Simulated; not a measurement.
# TiAl: the effect of functional

The system is TiAl.

```
CELL_PARAMETERS angstrom
2.84802 0.00000 0.00000
-1.42401 2.46646 0.00000
0.00000 0.00000 4.64669
ATOMIC_POSITIONS crystal
Ti 0.00000 0.00000 0.00000
Al 0.33333 0.66667 0.50000
```

The cell comes from a database or a generator and needn't be the stable form of this composition.

The cell isn't the ideal one: volume scaled by 0.98.

Alike in all runs:

| Item | Value |
| --- | --- |
| Program | unnamed code |
| Task | single point |
| Potentials or basis | all-electron LAPW, scalar-relativistic |
| Cutoff | 228 eV (chosen from the basis error) |
| Basis error allowed | 0.001 eV/atom |
| k mesh | 11 × 11 × 6 |
| Occupations | fermi-dirac, width 0.05 eV |
| Spin | no spin polarisation |

```csv
functional,pressure (GPa)
LDA,-4.2
PBEsol,?
r2SCAN,1.3
```

What does the run with functional PBEsol give?

Pressure -0.7 GPa.

Wall times with 2 atoms in the input: r2SCAN single point, 15 s; PBEsol single point, 18 s; LDA single point, 19 s. They ran on one thread of Intel Xeon at 2.7 GHz. The times give a sense of scale, and aren't a controlled comparison. The hosts were shared, and the program was a development build.
